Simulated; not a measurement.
# ZrO2: element swaps in one structure, part 2 of 4

What happens to the structure of ZrO2 under Zr → Pb; Zr → Sn? Each swap replaces an element on all its sites; cell and atoms are relaxed again.

DFT r2SCAN, scalar-relativistic, plane waves, PAW. Earlier steps stand in the parts before.

## Step 5: A loose first relaxation (PbO2)

The input, input.yaml:

```yaml
crystal:
  lattice:
    - [0.0, 2.3888286791, 2.3888286791]
    - [2.3888286791, 0.0, 2.3888286791]
    - [2.3888286791, 2.3888286791, 0.0]
  atoms:
    - { symbol: Pb, position: [0.0, 0.0, 0.0] }
    - { symbol: O, position: [0.25, 0.25, 0.25] }
    - { symbol: O, position: [0.75, 0.75, 0.75] }
basis:
  ecutwfc: 500
kpoints:
  mp_grid: { grid: [8, 8, 8] }
hamiltonian:
  xc: r2scan
scf:
  occupations: { method: gaussian, width: 0.1 }
output:
  forces: true
  stress: true
  eigenvalues: true
relax:
  adjacent_minimum: "off"
  f_tol: 0.05
  max_steps: 60
  cell: { stress_tol: 0.5 }
```

Run with:

```bash
$ dft run input.yaml --threads 1 --pin off --max-ram 2560MiB --backend cpu --events-out ev --progress --plain --runs-dir out
```

Log:

```text
Warning: RAYON_NUM_THREADS=1 ignored (pool sized by the plan → 1); use --threads N
Engine: dft, x86_64-unknown-linux-gnu
Pseudopotentials: kind: paw
Pseudopotential: Pb, paw, valence charge 14, recommended cutoff 500 eV (meta_gga), Pb.paw
Pseudopotential: O, paw, valence charge 6, recommended cutoff 500 eV (meta_gga), O.paw
Functional definition: r2SCAN
  parameter k0 = 0.174
  parameter k1 = 0.065
  parameter a1 = 4.9479
  exchange = r2scan_x(k0 = k0, k1 = k1, a1 = a1)
  correlation = r2scan_c
Crystal: 3 atoms, lattice volume = 27.264 Å³
Basis set: ecut = 500 eV, 701 PW (Γ), exchange–correlation on 100×100×100 points (64 copies of the dense FFT grid, shifted against one another)
Bands: 17, of which v1, the nominal top of the filled ones, is band 13 counted from 1 (12 counted from 0)
Symmetry: 48 space group operations
Space group: Fm-3m (ITA 225), of the structure as read, at distance tolerance 3.0e-5 Å
k-points: 29 of 512
Non-local potential: Pb, projectors of the file, l = 0: 2, l = 1: 2, l = 2: 2, l = 3: 2
Non-local potential: O, projectors of the file, l = 0: 2, l = 1: 2, l = 2: 1
PAW form: soft (Blöchl's): semilocal exchange-correlation on the pseudo side does not see the compensation charge
PAW frozen core: Pb, regenerated for the run's functional (the file was generated under x = pbe(κ = 0.804, μ = 0.2195149727645171), c = pbe(β = 0.06672455060314922))
PAW frozen core: O, regenerated for the run's functional (the file was generated under x = pbe(κ = 0.804, μ = 0.2195149727645171), c = pbe(β = 0.06672455060314922))
PAW one-centre angular grid: Pb, 590 points (default); XC on 160 Gauss nodes
PAW one-centre angular grid: O, 302 points (default); XC on 160 Gauss nodes
Initial density: superposition of atomic densities (neutral atoms: chi_scale 0, normalization atom), corrected by the library's trained network
Initial wavefunctions: pseudopotential atomic-orbital guess
Functional: x = r2scan, c = r2scan; τ floored in thin density (d = 2e-4 eV/Å³)
SCF iter   1: F=—  HF=-13052.509730 eV  |F-HF|=—  |Δ(HF+E_count)|=         —  Δρ=1.36e-2  dr2=3.72e-2  dr2_τ=2.86e-1  ethr=1.77e-3  ⟨swp⟩=6.6  Hψ=2839  notcnv=0
preconditioner: auto → none  [insulator: Δε(μ)=1.211 eV  Ē_g=21.213 eV  σ=0.100 eV  W_gap=1.00  n_scr=14 (ndim 8)  ℏωp=36.3 eV  f_vac=0.024  D(μ)=0.00/eV (n_scr^D=0)  ε∞_Penn≈3.9]
SCF iter   2: F=—  HF=-13052.634898 eV  |F-HF|=—  |Δ(HF+E_count)|=   1.25e-1  Δρ=7.68e-3  dr2=5.52e-3  dr2_τ=9.20e-4  ethr=1.43e-4  ⟨swp⟩=3.0  Hψ=1369  notcnv=0
SCF iter   3: F=—  HF=-13052.635377 eV  |F-HF|=—  |Δ(HF+E_count)|=   4.79e-4  Δρ=2.07e-3  dr2=6.15e-4  dr2_τ=8.18e-5  ethr=2.12e-5  ⟨swp⟩=2.1  Hψ=638  notcnv=0
SCF iter   4: F=—  HF=-13052.635402 eV  |F-HF|=—  |Δ(HF+E_count)|=   2.47e-5  Δρ=3.52e-4  dr2=2.74e-5  dr2_τ=2.02e-6  ethr=2.37e-6  ⟨swp⟩=3.2  Hψ=1045  notcnv=0
SCF iter   5: F=—  HF=-13052.635397 eV  |F-HF|=—  |Δ(HF+E_count)|=   5.47e-6  Δρ=6.64e-5  dr2=7.36e-7  dr2_τ=8.58e-8  ethr=1.06e-7  ⟨swp⟩=3.0  Hψ=882  notcnv=0
SCF iter   6: F=-13052.635397 eV  HF=-13052.635397 eV  |F-HF|=2.66e-9  |Δ(HF+E_count)|=   1.73e-7  Δρ=9.28e-6  dr2=8.20e-9  dr2_τ=3.36e-9  ethr=3.85e-10  ⟨swp⟩=9.2  Hψ=2986  notcnv=0
SCF 1 converged in 6 iterations: F = -13052.635397 eV  dr2 = 8.20e-9
relax step   1: F+E_penalty+E_count = -13052.63539668 eV  Δ(F+E_penalty+E_count) = +0.000e0 eV  max|allowed force component| = 4.626e-18 eV/Å  Δτ_max = 0.0000 Å  P = +115.468 GPa  Ω = 27.264 Å³  (6 SCF iters, dr2 threshold 1.00e-7 eV, accepted)
Crystal: 3 atoms, lattice volume = 31.449 Å³
Basis set: ecut = 500 eV, 821 PW (Γ), exchange–correlation on 100×100×100 points (64 copies of the dense FFT grid, shifted against one another)
Initial density: handed on by an earlier stage of this run
Initial wavefunctions: those handed on with the density
iter 1 solved again at ethr=1.36e-3 eV; its pass at ethr=3.10e-3 eV (dr2=3.53e-1 eV) is discarded
SCF iter   1: F=—  HF=-13054.258102 eV  |F-HF|=—  |Δ(HF+E_count)|=         —  Δρ=3.69e-2  dr2=3.54e-1  dr2_τ=5.58e-1  ethr=1.36e-3  ⟨swp⟩=1.3  Hψ=3613  notcnv=0
preconditioner: auto → none  [insulator: Δε(μ)=1.029 eV  Ē_g=19.420 eV  σ=0.100 eV  W_gap=0.85  n_scr=14 (ndim 8)  ℏωp=33.8 eV  f_vac=0.059  D(μ)=0.09/eV (n_scr^D=0)  ε∞_Penn≈4.0]
SCF iter   2: F=—  HF=-13054.625497 eV  |F-HF|=—  |Δ(HF+E_count)|=   3.67e-1  Δρ=9.46e-3  dr2=1.56e-2  dr2_τ=7.80e-3  ethr=1.36e-3  ⟨swp⟩=3.6  Hψ=1067  notcnv=0
SCF iter   3: F=—  HF=-13054.625779 eV  |F-HF|=—  |Δ(HF+E_count)|=   2.82e-4  Δρ=3.31e-3  dr2=2.59e-3  dr2_τ=2.76e-4  ethr=5.99e-5  ⟨swp⟩=2.2  Hψ=920  notcnv=0
SCF iter   4: F=—  HF=-13054.625898 eV  |F-HF|=—  |Δ(HF+E_count)|=   1.18e-4  Δρ=1.49e-3  dr2=2.61e-4  dr2_τ=4.91e-5  ethr=9.97e-6  ⟨swp⟩=2.4  Hψ=827  notcnv=0
SCF iter   5: F=—  HF=-13054.625893 eV  |F-HF|=—  |Δ(HF+E_count)|=   4.86e-6  Δρ=2.36e-4  dr2=1.61e-5  dr2_τ=1.39e-6  ethr=1.00e-6  ⟨swp⟩=2.7  Hψ=811  notcnv=0
SCF iter   6: F=-13054.625890 eV  HF=-13054.625890 eV  |F-HF|=4.11e-8  |Δ(HF+E_count)|=   2.45e-6  Δρ=3.73e-5  dr2=2.94e-7  dr2_τ=1.73e-8  ethr=1.15e-9  ⟨swp⟩=7.0  Hψ=3044  notcnv=0
SCF 2 converged in 6 iterations: F = -13054.625890 eV  dr2 = 2.94e-7
relax step   2: F+E_penalty+E_count = -13054.62589019 eV  Δ(F+E_penalty+E_count) = -1.990e0 eV  max|allowed force component| = 3.084e-17 eV/Å  Δτ_max = 0.0000 Å  P = +45.315 GPa  Ω = 31.449 Å³  energy of the carried Pulay correction = -3.124e-3 eV  (6 SCF iters, dr2 threshold 3.00e-7 eV, accepted)
Crystal: 3 atoms, lattice volume = 34.898 Å³
Basis set: ecut = 500 eV, 893 PW (Γ), exchange–correlation on 100×100×100 points (64 copies of the dense FFT grid, shifted against one another)
iter 1 solved again at ethr=5.30e-4 eV; its pass at ethr=3.10e-3 eV (dr2=1.38e-1 eV) is discarded
SCF iter   1: F=—  HF=-13055.009537 eV  |F-HF|=—  |Δ(HF+E_count)|=         —  Δρ=2.13e-2  dr2=1.38e-1  dr2_τ=2.49e-1  ethr=5.30e-4  ⟨swp⟩=1.2  Hψ=3461  notcnv=0
preconditioner: auto → none  [insulator: Δε(μ)=0.470 eV  Ē_g=18.532 eV  σ=0.100 eV  W_gap=0.86  n_scr=14 (ndim 8)  ℏωp=32.1 eV  f_vac=0.061  D(μ)=0.10/eV (n_scr^D=0)  ε∞_Penn≈4.0]
SCF iter   2: F=—  HF=-13055.234091 eV  |F-HF|=—  |Δ(HF+E_count)|=   2.25e-1  Δρ=6.24e-3  dr2=7.43e-3  dr2_τ=3.07e-3  ethr=5.30e-4  ⟨swp⟩=2.4  Hψ=974  notcnv=0
SCF iter   3: F=—  HF=-13055.234224 eV  |F-HF|=—  |Δ(HF+E_count)|=   1.33e-4  Δρ=2.21e-3  dr2=1.39e-3  dr2_τ=1.29e-4  ethr=2.86e-5  ⟨swp⟩=2.2  Hψ=824  notcnv=0
SCF iter   4: F=—  HF=-13055.234234 eV  |F-HF|=—  |Δ(HF+E_count)|=   1.02e-5  Δρ=1.06e-3  dr2=1.93e-4  dr2_τ=3.00e-5  ethr=5.36e-6  ⟨swp⟩=2.2  Hψ=757  notcnv=0
SCF iter   5: F=—  HF=-13055.234204 eV  |F-HF|=—  |Δ(HF+E_count)|=   3.01e-5  Δρ=1.33e-4  dr2=5.68e-6  dr2_τ=6.53e-7  ethr=7.42e-7  ⟨swp⟩=2.2  Hψ=720  notcnv=0
SCF iter   6: F=-13055.234205 eV  HF=-13055.234205 eV  |F-HF|=7.82e-8  |Δ(HF+E_count)|=   4.62e-7  Δρ=2.49e-5  dr2=8.06e-8  dr2_τ=1.78e-8  ethr=1.15e-9  ⟨swp⟩=5.8  Hψ=2877  notcnv=0
SCF 3 converged in 6 iterations: F = -13055.234205 eV  dr2 = 8.06e-8
relax step   3: F+E_penalty+E_count = -13055.23420490 eV  Δ(F+E_penalty+E_count) = -6.083e-1 eV  max|allowed force component| = 8.018e-17 eV/Å  Δτ_max = 0.0000 Å  P = +14.200 GPa  Ω = 34.898 Å³  energy of the carried Pulay correction = -5.385e-3 eV  (6 SCF iters, dr2 threshold 3.00e-7 eV, accepted)
Crystal: 3 atoms, lattice volume = 38.019 Å³
Basis set: ecut = 500 eV, 941 PW (Γ), exchange–correlation on 100×100×100 points (64 copies of the dense FFT grid, shifted against one another)
iter 1 solved again at ethr=2.92e-4 eV; its pass at ethr=3.10e-3 eV (dr2=7.60e-2 eV) is discarded
SCF iter   1: F=—  HF=-13055.167983 eV  |F-HF|=—  |Δ(HF+E_count)|=         —  Δρ=1.48e-2  dr2=7.38e-2  dr2_τ=1.50e-1  ethr=2.92e-4  ⟨swp⟩=1.9  Hψ=3256  notcnv=0
preconditioner: auto → none  [insulator: Δε(μ)=0.124 eV  Ē_g=17.825 eV  σ=0.100 eV  W_gap=0.61  n_scr=14 (ndim 8)  ℏωp=30.7 eV  f_vac=0.064  D(μ)=0.33/eV (n_scr^D=0)  ε∞_Penn≈4.0]
SCF iter   2: F=—  HF=-13055.331086 eV  |F-HF|=—  |Δ(HF+E_count)|=   1.63e-1  Δρ=4.79e-3  dr2=4.71e-3  dr2_τ=1.70e-3  ethr=2.84e-4  ⟨swp⟩=2.1  Hψ=981  notcnv=0
SCF iter   3: F=—  HF=-13055.331187 eV  |F-HF|=—  |Δ(HF+E_count)|=   1.01e-4  Δρ=1.72e-3  dr2=9.73e-4  dr2_τ=8.69e-5  ethr=1.81e-5  ⟨swp⟩=2.7  Hψ=908  notcnv=0
SCF iter   4: F=—  HF=-13055.331180 eV  |F-HF|=—  |Δ(HF+E_count)|=   7.19e-6  Δρ=8.91e-4  dr2=1.89e-4  dr2_τ=2.42e-5  ethr=3.74e-6  ⟨swp⟩=2.1  Hψ=751  notcnv=0
SCF iter   5: F=—  HF=-13055.331137 eV  |F-HF|=—  |Δ(HF+E_count)|=   4.32e-5  Δρ=9.33e-5  dr2=2.12e-6  dr2_τ=4.40e-7  ethr=7.26e-7  ⟨swp⟩=2.0  Hψ=647  notcnv=0
SCF iter   6: F=-13055.331138 eV  HF=-13055.331138 eV  |F-HF|=5.07e-8  |Δ(HF+E_count)|=   1.11e-6  Δρ=2.16e-5  dr2=5.41e-8  dr2_τ=1.50e-8  ethr=1.15e-9  ⟨swp⟩=7.6  Hψ=2570  notcnv=0
SCF 4 converged in 6 iterations: F = -13055.331138 eV  dr2 = 5.41e-8
relax step   4: F+E_penalty+E_count = -13055.33113777 eV  Δ(F+E_penalty+E_count) = -9.693e-2 eV  max|allowed force component| = 3.547e-17 eV/Å  Δτ_max = 0.0000 Å  P = -2.710 GPa  Ω = 38.019 Å³  energy of the carried Pulay correction = -7.228e-3 eV  (6 SCF iters, dr2 threshold 3.00e-7 eV, accepted)
Crystal: 3 atoms, lattice volume = 37.397 Å³
iter 1 solved again at ethr=8.58e-6 eV; its pass at ethr=3.10e-3 eV (dr2=2.23e-3 eV) is discarded
SCF iter   1: F=—  HF=-13055.330300 eV  |F-HF|=—  |Δ(HF+E_count)|=         —  Δρ=2.65e-3  dr2=2.25e-3  dr2_τ=5.09e-3  ethr=8.58e-6  ⟨swp⟩=2.0  Hψ=3088  notcnv=0
preconditioner: auto → none  [insulator: Δε(μ)=0.229 eV  Ē_g=18.083 eV  σ=0.100 eV  W_gap=0.84  n_scr=14 (ndim 8)  ℏωp=31.0 eV  f_vac=0.052  D(μ)=0.14/eV (n_scr^D=0)  ε∞_Penn≈3.9]
SCF iter   2: F=—  HF=-13055.336755 eV  |F-HF|=—  |Δ(HF+E_count)|=   6.46e-3  Δρ=8.98e-4  dr2=1.52e-4  dr2_τ=4.79e-5  ethr=8.58e-6  ⟨swp⟩=2.0  Hψ=898  notcnv=0
SCF iter   3: F=—  HF=-13055.336768 eV  |F-HF|=—  |Δ(HF+E_count)|=   1.34e-5  Δρ=3.17e-4  dr2=2.81e-5  dr2_τ=2.87e-6  ethr=5.85e-7  ⟨swp⟩=2.7  Hψ=818  notcnv=0
SCF iter   4: F=—  HF=-13055.336770 eV  |F-HF|=—  |Δ(HF+E_count)|=   1.68e-6  Δρ=1.64e-4  dr2=7.44e-6  dr2_τ=8.36e-7  ethr=1.08e-7  ⟨swp⟩=2.0  Hψ=752  notcnv=0
SCF iter   5: F=-13055.336768 eV  HF=-13055.336768 eV  |F-HF|=3.60e-8  |Δ(HF+E_count)|=   2.01e-6  Δρ=1.57e-5  dr2=3.98e-8  dr2_τ=9.99e-9  ethr=1.15e-9  ⟨swp⟩=5.1  Hψ=2653  notcnv=0
SCF 5 converged in 5 iterations: F = -13055.336768 eV  dr2 = 3.98e-8
relax step   5: F+E_penalty+E_count = -13055.33676788 eV  Δ(F+E_penalty+E_count) = -5.630e-3 eV  max|allowed force component| = 4.318e-17 eV/Å  Δτ_max = 0.0000 Å  P = +0.037 GPa  Ω = 37.397 Å³  energy of the carried Pulay correction = -6.875e-3 eV  (5 SCF iters, dr2 threshold 3.00e-7 eV, accepted)
Basis set: ecut = 500 eV, 941 PW (Γ), exchange–correlation on 120×120×120 points (64 copies of the dense FFT grid, shifted against one another)
Initial wavefunctions: pseudopotential atomic-orbital guess (no wavefunctions were taken with the density)
iter 1 solved again at ethr=1.24e-7 eV; its pass at ethr=3.10e-3 eV (dr2=3.23e-5 eV) is discarded
SCF iter   1: F=—  HF=-13055.352001 eV  |F-HF|=—  |Δ(HF+E_count)|=         —  Δρ=1.08e-3  dr2=3.85e-5  dr2_τ=1.08e-4  ethr=1.24e-7  ⟨swp⟩=3.7  Hψ=4185  notcnv=0
preconditioner: auto → none  [insulator: Δε(μ)=0.227 eV  Ē_g=18.069 eV  σ=0.100 eV  W_gap=0.84  n_scr=14 (ndim 8)  ℏωp=31.0 eV  f_vac=0.051  D(μ)=0.14/eV (n_scr^D=0)  ε∞_Penn≈3.9]
SCF iter   2: F=—  HF=-13055.352567 eV  |F-HF|=—  |Δ(HF+E_count)|=   5.66e-4  Δρ=5.23e-4  dr2=1.32e-5  dr2_τ=5.43e-5  ethr=1.24e-7  ⟨swp⟩=2.0  Hψ=871  notcnv=0
SCF iter   3: F=—  HF=-13055.352698 eV  |F-HF|=—  |Δ(HF+E_count)|=   1.31e-4  Δρ=2.24e-4  dr2=3.59e-6  dr2_τ=8.51e-6  ethr=5.07e-8  ⟨swp⟩=2.0  Hψ=664  notcnv=0
SCF iter   4: F=—  HF=-13055.352721 eV  |F-HF|=—  |Δ(HF+E_count)|=   2.24e-5  Δρ=1.79e-5  dr2=4.00e-8  dr2_τ=1.88e-8  ethr=1.38e-8  ⟨swp⟩=2.0  Hψ=871  notcnv=0
SCF iter   5: F=—  HF=-13055.352720 eV  |F-HF|=—  |Δ(HF+E_count)|=   7.05e-7  Δρ=4.84e-6  dr2=5.05e-9  dr2_τ=1.10e-9  ethr=1.54e-10  ⟨swp⟩=2.0  Hψ=872  notcnv=0
SCF iter   6: F=-13055.352720 eV  HF=-13055.352720 eV  |F-HF|=5.51e-10  |Δ(HF+E_count)|=   2.55e-9  Δρ=1.38e-6  dr2=2.74e-10  dr2_τ=9.48e-11  ethr=1.15e-11  ⟨swp⟩=6.0  Hψ=2274  notcnv=0
SCF 6 converged in 6 iterations: F = -13055.352720 eV  dr2 = 2.74e-10
relax step   6: F+E_penalty+E_count = -13055.35271994 eV  Δ(F+E_penalty+E_count) = -1.595e-2 eV  max|allowed force component| = 3.469e-17 eV/Å  Δτ_max = 0.0000 Å  P = +0.768 GPa  Ω = 37.397 Å³  stress off target by 7.68e-1 GPa  SCF on the basis re-selected at this cell (its energy is not comparable with the rows above)  (6 SCF iters)
basis re-selected at this cell: Δ(F+E_penalty+E_count) = -1.595e-2 eV, ΔP = +0.731 GPa vs the last step (what re-selecting the basis moved, of the pressure what is left beyond the Pulay correction that the steps carried, after the strain that the cell walked since its last selection, with what the two solves' SCF thresholds leave and, on support functions, any second-order correction that the steps lacked; it is no measure of the basis error at this ecutwfc). The dense FFT grid was sized anew with the basis: this SCF ran on 30×30×30 points, the steps before it on 25×25×25, so part of this shift can come from that change (see relax.cell in the input reference). This SCF's stress stands 7.68e-1 GPa from its target on what of the cell is left free (relax.cell.stress_tol is 5.00e-1 GPa) and its largest allowed force component is 3.47e-17 eV/Å (relax.f_tol is 5.00e-2 eV/Å): not within both, so this SCF does not close the relaxation
Crystal: 3 atoms, lattice volume = 37.563 Å³
iter 1 solved again at ethr=7.04e-7 eV; its pass at ethr=3.10e-3 eV (dr2=1.83e-4 eV) is discarded
SCF iter   1: F=—  HF=-13055.352598 eV  |F-HF|=—  |Δ(HF+E_count)|=         —  Δρ=7.00e-4  dr2=1.63e-4  dr2_τ=3.77e-4  ethr=7.04e-7  ⟨swp⟩=2.0  Hψ=2861  notcnv=0
preconditioner: auto → none  [insulator: Δε(μ)=0.206 eV  Ē_g=18.026 eV  σ=0.100 eV  W_gap=0.81  n_scr=14 (ndim 8)  ℏωp=30.9 eV  f_vac=0.052  D(μ)=0.17/eV (n_scr^D=0)  ε∞_Penn≈3.9]
SCF iter   2: F=—  HF=-13055.353063 eV  |F-HF|=—  |Δ(HF+E_count)|=   4.65e-4  Δρ=2.40e-4  dr2=1.10e-5  dr2_τ=3.29e-6  ethr=6.25e-7  ⟨swp⟩=2.0  Hψ=871  notcnv=0
SCF iter   3: F=—  HF=-13055.353064 eV  |F-HF|=—  |Δ(HF+E_count)|=   8.57e-7  Δρ=7.95e-5  dr2=1.85e-6  dr2_τ=1.86e-7  ethr=4.24e-8  ⟨swp⟩=2.3  Hψ=808  notcnv=0
SCF iter   4: F=—  HF=-13055.353064 eV  |F-HF|=—  |Δ(HF+E_count)|=   9.46e-9  Δρ=4.12e-5  dr2=4.50e-7  dr2_τ=5.28e-8  ethr=7.10e-9  ⟨swp⟩=2.0  Hψ=727  notcnv=0
SCF iter   5: F=-13055.353064 eV  HF=-13055.353064 eV  |F-HF|=1.94e-9  |Δ(HF+E_count)|=   1.17e-7  Δρ=4.18e-6  dr2=4.02e-9  dr2_τ=7.24e-10  ethr=1.15e-9  ⟨swp⟩=6.3  Hψ=2251  notcnv=0
SCF 7 converged in 5 iterations: F = -13055.353064 eV  dr2 = 4.02e-9
relax step   7: F+E_penalty+E_count = -13055.35306352 eV  Δ(F+E_penalty+E_count) = -3.436e-4 eV  max|allowed force component| = 3.392e-17 eV/Å  Δτ_max = 0.0000 Å  P = +0.049 GPa  Ω = 37.563 Å³  energy of the carried Pulay correction = -7.703e-5 eV  (5 SCF iters, dr2 threshold 3.00e-7 eV, accepted)
iter 1 solved again at ethr=1.01e-8 eV; its pass at ethr=3.10e-3 eV (dr2=2.63e-6 eV) is discarded
SCF iter   1: F=—  HF=-13055.353134 eV  |F-HF|=—  |Δ(HF+E_count)|=         —  Δρ=1.30e-5  dr2=9.47e-9  dr2_τ=2.58e-8  ethr=1.01e-8  ⟨swp⟩=4.1  Hψ=4335  notcnv=0
preconditioner: auto → none  [insulator: Δε(μ)=0.207 eV  Ē_g=18.030 eV  σ=0.100 eV  W_gap=0.81  n_scr=14 (ndim 8)  ℏωp=30.9 eV  f_vac=0.052  D(μ)=0.17/eV (n_scr^D=0)  ε∞_Penn≈3.9]
SCF iter   2: F=—  HF=-13055.353134 eV  |F-HF|=—  |Δ(HF+E_count)|=   5.96e-9  Δρ=7.07e-6  dr2=3.39e-9  dr2_τ=2.47e-9  ethr=3.64e-11  ⟨swp⟩=2.7  Hψ=916  notcnv=0
SCF iter   3: F=-13055.353134 eV  HF=-13055.353134 eV  |F-HF|=5.82e-11  |Δ(HF+E_count)|=   2.53e-9  Δρ=3.07e-6  dr2=9.73e-10  dr2_τ=4.30e-10  ethr=1.15e-11  ⟨swp⟩=7.0  Hψ=2214  notcnv=0
SCF 8 converged in 3 iterations: F = -13055.353134 eV  dr2 = 9.73e-10
relax step   8: F+E_penalty+E_count = -13055.35313356 eV  Δ(F+E_penalty+E_count) = -7.005e-5 eV  max|allowed force component| = 3.238e-17 eV/Å  Δτ_max = 0.0000 Å  P = +0.046 GPa  Ω = 37.563 Å³  stress off target by 4.58e-2 GPa  SCF on the basis re-selected at this cell (its energy is not comparable with the rows above)  (3 SCF iters)
basis re-selected at this cell: Δ(F+E_penalty+E_count) = -7.005e-5 eV, ΔP = -0.003 GPa vs the last step (what re-selecting the basis moved, of the pressure what is left beyond the Pulay correction that the steps carried, after the strain that the cell walked since its last selection, with what the two solves' SCF thresholds leave and, on support functions, any second-order correction that the steps lacked; it is no measure of the basis error at this ecutwfc). This SCF's stress stands 4.58e-2 GPa from its target on what of the cell is left free (relax.cell.stress_tol is 5.00e-1 GPa) and its largest allowed force component is 3.24e-17 eV/Å (relax.f_tol is 5.00e-2 eV/Å): within both
SCF converged after 3 iterations
Free energy (F): -13055.353134 eV
Harris-Foulkes:  -13055.353134 eV  (|F-HF|=5.82e-11)
Internal energy: -13055.352289 eV  (E = F + TS)
E sigma→0 (E₀):  -13055.352711 eV
Entropy (-TS):   -0.000845 eV (-0.282 meV/atom)
Fermi energy:    10.212811 eV
--- Per-component energies (eV) ---
  E_band       = -5.302725
  E_kinetic    = 642.865779
  E_local      = -1462.498845  (includes V_loc(G=0)·N_el)
  E_nonlocal   = 452.354996
  E_hartree    = 562.943550
  E_xc         = -349.100457
  E_vxc        = -348.102029  (∫ρ·V_xc dr)
  E_paw        = -10767.552029  (= ΣΔE_a)
  E_vpaw       = -438.892390  (= ΣTr[D̂ρ^β])
  E_aug_tail   = 0.002018  (compensation charges beyond the density's cutoff)
  E_vtau       = 23.080141  (kinetic-family band-sum trace: ∫τ·v_τ [+ j·A + Jᵃ·Aᵃ] dr)
  E_ewald      = -2135.268920
  E_core_change = 0.901621  (= ΣΔE_core)
  E_smearing   = -0.000845  (= −TS)
  E_closure    = 0.000000  (closes the sum)
  Σ components = -13055.353134   (vs F -13055.353134, Δ=0.00e0)
--- Forces (eV/Å), atoms counted from 1 ---
  atom   1  Pb     0.00000000    -0.00000000     0.00000000
  atom   2  O     -0.00000000    -0.00000000     0.00000000
  atom   3  O      0.00000000     0.00000000    -0.00000000
  max |Σ_I F_I| component: 9.25e-18 eV/Å
--- Stress (GPa, compression-positive) ---
        0.045817      -0.000000      -0.000000
       -0.000000       0.045817       0.000000
       -0.000000      -0.000000       0.045817
  P = ⅓ Tr σ = 0.0458 GPa (0.458 kbar)
--- Band table (eV; the first three rows and the last of 29) ---
  k-point 0: bands = ["-9.7331", "-6.6985", "-6.1573", "-6.1573", "-6.1573", "-5.8689", "-5.8689", "8.0113", "8.0113", "8.0113", "8.0785", "8.7921", "8.7921", "8.7921", "17.9182", "17.9182", "17.9182"]
  k-point 1: bands = ["-9.6006", "-7.2444", "-6.1355", "-6.1355", "-5.8704", "-5.8704", "-5.5875", "6.4988", "7.8100", "7.8663", "7.8663", "8.7705", "8.7705", "10.3557", "17.5290", "18.2734", "18.2734"]
  k-point 2: bands = ["-9.2776", "-7.7971", "-6.0936", "-6.0936", "-5.8621", "-5.8621", "-4.9922", "4.9087", "7.3015", "7.5441", "7.5441", "8.7049", "8.7049", "11.9291", "17.3576", "19.1980", "19.1980"]
  k-point 28: bands = ["-8.5480", "-8.5480", "-5.9590", "-5.8544", "-5.8487", "-4.9706", "-4.9706", "1.8129", "4.9799", "7.3748", "7.3748", "9.6584", "10.1434", "13.0043", "19.6888", "19.8074", "19.8074"]
--- Relaxed structure (6 steps of the walk, 6 accepted, 2 SCFs on fresh bases) ---
  F+E_penalty+E_count = -13055.35313356 eV   max|allowed force component| = 3.238e-17 eV/Å   (the final SCF, on the basis selected at the relaxed cell)
  cell:  # Å, volume = 37.5627 Å³
    - [-2.866147428960542e-34, 2.658126875272004, 2.6581268752720044]
    - [2.6581268752720044, -3.1846009159920163e-35, 2.6581268752720044]
    - [2.6581268752720044, 2.658126875272004, 1.1719355675659856e-33]
  atoms:
    - { symbol: Pb, position: [5.818526577178553e-34, -6.799711838328942e-34, -1.965169909636442e-34] }
    - { symbol: O, position: [0.25000000000000006, 0.25000000000000006, 0.25000000000000006] }
    - { symbol: O, position: [0.7500000000000001, 0.7500000000000001, 0.7500000000000001] }
```

It took 14 s on 1 thread of Oxide Virtual Turin-like (Zen 5), shared host; peak memory 0.48 GiB.

Relaxation path:

```
step  energy from step 1 (eV/cell)  largest force component (eV/Å)  pressure (GPa)  volume (Å³)
   1                        0.0000                          0.0000          115.47        27.26
   2                       -1.9905                          0.0000           45.31        31.45
   3                       -2.5988                          0.0000           14.20        34.90
   4                       -2.6957                          0.0000           -2.71        38.02
   5                       -2.7014                          0.0000            0.04        37.40
   6                       -2.7173                          0.0000            0.77        37.40
   7                       -2.7177                          0.0000            0.05        37.56
   8                       -2.7177                          0.0000            0.05        37.56
```

Step 1 is the start. Steps 6, 8 each repeat the geometry before them on a plane-wave basis chosen anew, so the energy can jump there without any move.

Lengths and angles in the start's conventional setting:

|  | before | after | change |
| --- | --- | --- | --- |
| a (Å) | 4.778 | 5.316 | +11.3 % |
| b (Å) | 4.778 | 5.316 | +11.3 % |
| c (Å) | 4.778 | 5.316 | +11.3 % |
| volume (Å³/atom) | 9.09 | 12.52 | +37.8 % |
| shortest distance (Å) | 2.069 | 2.302 | +11.3 % |
| space group (0.01 Å) | Fm-3m | Fm-3m | same |

The run keeps the 48 symmetry operations of the start, so it could not have lowered the symmetry.

(Continued in part 3 of 4.)
